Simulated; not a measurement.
A plane-wave DFT run (scalar-relativistic PAW potentials unless the input names others): input and command.

```yaml
crystal:
  lattice:
    - [3.2077314062, 0.1241235264, 0.0109879763]
    - [-1.496371576, 2.9353827746, -0.09962738]
    - [0.0426975141, -0.4223747533, 12.4638453795]
  atoms:
    - { symbol: Mo, position: [0.6580834039, 0.3313257436, 0.2493478294] }
    - { symbol: Mo, position: [0.3268207497, 0.6535021242, 0.7505614389] }
    - { symbol: Se, position: [0.3264865047, 0.6619904219, 0.3847720202] }
    - { symbol: Se, position: [0.6681077835, 0.3417461179, 0.8797966294] }
    - { symbol: Se, position: [0.3403101937, 0.6689592117, 0.11933548] }
    - { symbol: Se, position: [0.6801913644, 0.3424763807, 0.616186602] }
basis:
  ecutwfc: 420
  precision: f64
  ecutrho_ratio: 12
kpoints:
  mp_grid: { grid: [12, 12, 2] }
hamiltonian:
  xc: pbe
  dispersion: d3bj
scf:
  occupations: { method: gaussian, width: 0.05 }
  eigensolver: { kind: davidson }
output:
  forces: true
  eigenvalues: true
  stress: true
```

```bash
dft run input.yaml --threads 2 --pin off --max-ram 5120MiB --backend cpu --events-out ev --progress --plain --runs-dir out
```

Abridged log:
```
Pseudopotentials: kind: paw
Pseudopotential: Mo, paw, valence charge 14, recommended cutoff 420 eV (normal)
Pseudopotential: Se, paw, valence charge 16, recommended cutoff 420 eV (normal)
Functional definition: PBE
Crystal: 6 atoms, lattice volume = 119.544 Å³
Basis set: ecut = 420 eV, 2339 PW (Γ), exchange–correlation on 80×80×300 points (8 copies of the dense FFT grid, shifted against one another)
Bands: 56, of which v1, the nominal top of the filled ones, is band 46 counted from 1 (45 counted from 0)
Symmetry: 1 space group operations
Space group: P1 (ITA 1), of the structure as read, at distance tolerance 4.9e-5 Å
k-points: 148 of 288 (time reversal used)
Initial density: superposition of atomic densities (neutral atoms: chi_scale 0, normalization atom), corrected by the library's trained network
Initial wavefunctions: pseudopotential atomic-orbital guess
Functional: x = pbe(κ = 0.804, μ = 0.21951497), c = pbe(β = 0.06672455)
SCF iter   1: F=—  HF=-31794.540361 eV  |F-HF|=—  |Δ(HF+E_count)|=         —  Δρ=5.52e-3  dr2=2.74e-2  ethr=1.77e-3  ⟨swp⟩=6.5  Hψ=32092  notcnv=0
SCF iter   2: F=—  HF=-31794.545563 eV  |F-HF|=—  |Δ(HF+E_count)|=   5.20e-3  Δρ=3.07e-3  dr2=5.25e-3  ethr=2.98e-5  ⟨swp⟩=3.0  Hψ=17875  notcnv=0
SCF iter   3: F=—  HF=-31794.547595 eV  |F-HF|=—  |Δ(HF+E_count)|=   2.03e-3  Δρ=1.68e-3  dr2=1.58e-3  ethr=5.71e-6  ⟨swp⟩=3.3  Hψ=15582  notcnv=0
automatic band count: iteration 3 solves 53 bands in place of 56: the levels show a gap, and the empty bands left out lie too high to hold charge; the band table lists the bands solved (type scf.n_extra_bands for more)
SCF iter   4: F=—  HF=-31794.548759 eV  |F-HF|=—  |Δ(HF+E_count)|=   1.16e-3  Δρ=1.95e-4  dr2=4.03e-5  ethr=4.01e-8  ⟨swp⟩=4.0  Hψ=38516  notcnv=0
SCF iter   5: F=—  HF=-31794.548765 eV  |F-HF|=—  |Δ(HF+E_count)|=   5.57e-6  Δρ=1.02e-4  dr2=1.10e-5  ethr=4.01e-8  ⟨swp⟩=3.0  Hψ=17211  notcnv=0
SCF iter   6: F=—  HF=-31794.548770 eV  |F-HF|=—  |Δ(HF+E_count)|=   5.51e-6  Δρ=4.65e-5  dr2=6.51e-6  ethr=1.20e-8  ⟨swp⟩=3.1  Hψ=17627  notcnv=0
SCF iter   7: F=—  HF=-31794.548770 eV  |F-HF|=—  |Δ(HF+E_count)|=   4.26e-7  Δρ=1.97e-5  dr2=4.89e-7  ethr=7.07e-9  ⟨swp⟩=3.0  Hψ=15110  notcnv=0
SCF iter   8: F=—  HF=-31794.548770 eV  |F-HF|=—  |Δ(HF+E_count)|=   2.32e-7  Δρ=8.98e-6  dr2=2.82e-7  ethr=5.31e-10  ⟨swp⟩=4.0  Hψ=20069  notcnv=0
SCF iter   9: F=-31794.548770 eV  HF=-31794.548770 eV  |F-HF|=3.51e-8  |Δ(HF+E_count)|=   1.89e-8  Δρ=4.32e-6  dr2=5.15e-8  ethr=3.07e-10  ⟨swp⟩=3.1  Hψ=16100  notcnv=0
SCF 1 converged in 9 iterations: F = -31794.548770 eV  dr2 = 5.15e-8
  Residual-converged pass: ⟨swp⟩=3.0  Hψ=19516  notcnv=0  max |occ|·‖R‖ = 6.2e-6 eV (tolerance 6.7e-6 eV) dr2=5.34e-8  dr2_onsite=5.85e-9  max |Δocc| = 3.9e-28
SCF converged after 9 iterations
Free energy (F): -31794.548770 eV
Harris-Foulkes:  -31794.548770 eV  (|F-HF|=3.51e-8)
Internal energy: -31794.548770 eV  (E = F + TS)
E sigma→0 (E₀):  -31794.548770 eV
Fermi energy:    13.186659 eV
  E_disp       = -2.849588  (pairwise vdW)
--- Forces (eV/Å), atoms counted from 1 ---
  atom   1  Mo     1.08908993    -0.20922804     0.53998495
  atom   2  Mo    -0.51772561     1.35502465    -0.35059876
  atom   3  Se    -0.56456118     0.88023670    -0.13472568
  atom   4  Se     0.32991542    -0.07281808     0.57067758
  atom   5  Se    -0.55564637    -0.66866416    -0.43886133
  atom   6  Se     0.21891902    -1.28453946    -0.18646090
--- Stress (GPa, compression-positive) ---
        4.425855      -4.981272       0.164273
       -4.981272      -6.070802       7.195181
        0.164273       7.195182       3.262094
  P = ⅓ Tr σ = 0.5390 GPa (5.390 kbar)
```

Apart from outputs and empty bands, the input differs from a reference run on usual settings in scf.eigensolver.kind: not typed → "davidson"; basis.precision: not typed → "f64"; basis.ecutrho_ratio: not typed → 12. The reference, at the same geometry (not necessarily relaxed), gave pressure 0.54 GPa, largest force 1.492 eV/Å, gap on the mesh 0.71 eV. This run converged in 9 SCF iterations (reference: 8) with an energy at zero smearing 0.01 meV/atom above the reference's, pressure 0.54 GPa, largest force 1.492 eV/Å, gap on the mesh 0.71 eV.

Time: 88 s on 2 threads of Intel(R) Xeon(R) Processor @ 2.70GHz (shared host), peak memory 0.95 GiB.